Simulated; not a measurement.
A plane-wave DFT run (scalar-relativistic PAW potentials unless the input names others): input and command.

```yaml
crystal:
  lattice:
    - [-4.2250012014, 0.0, 0.0]
    - [0.0, -4.2250012014, 0.0]
    - [0.0, -2.1125006007, 11.924296]
  atoms:
    - { symbol: In, position: [0.0, -0.46645, 0.9329] }
    - { symbol: In, position: [0.0, -0.21645, 0.4329] }
    - { symbol: Ga, position: [0.5, 0.15855, 0.6829] }
    - { symbol: Ga, position: [0.5, 0.40855, 0.1829] }
    - { symbol: As, position: [0.5, -0.03356875, 0.0671375] }
    - { symbol: As, position: [0.5, -0.28356875, 0.5671375] }
    - { symbol: As, position: [0.0, 0.10066875, 0.7986625] }
    - { symbol: As, position: [0.0, 0.35066875, 0.2986625] }
basis:
  ecutwfc: 420
kpoints:
  mp_grid: { grid: [11, 11, 4] }
hamiltonian:
  xc: pbesol
  pseudopotentials: { kind: nc }
scf:
  occupations: { method: gaussian, width: 0.15 }
  max_iter: 100
output:
  forces: true
  eigenvalues: true
  stress: true
magnetization:
  spin_polarized: true
  spin_orbit: true
```

```bash
dft run input.yaml --threads 2 --pin off --max-ram 5120MiB --backend cpu --events-out ev --progress --plain --runs-dir out
```

**Question.** What will the program do with this input?

**Answer.** The program refuses it, because of spin-orbit coupling on scalar files and without noncollinear: true (magnetization: not typed → {"spin_polarized": true, "spin_orbit": true}; hamiltonian.pseudopotentials: not typed → {"kind": "nc"}). Without those keys it is accepted.

Abridged log:
```
Error: 2 input errors — fix all and re-run
  1. inconsistent input (magnetization.spin_orbit, magnetization.noncollinear): true requires noncollinear: true — spin–orbit coupling acts on 2-spinor wavefunctions; set both flags
  2. inconsistent input (magnetization.spin_orbit, hamiltonian.pseudopotentials.kind): true requires a fully-relativistic hamiltonian.pseudopotentials.kind (nc_fr or paw_fr), or kind: all_electron without datasets and paw, which then solves Dirac's equation on LAPW. paw_fr resolves this project's PAW files (source: dft) by j as it reads them
```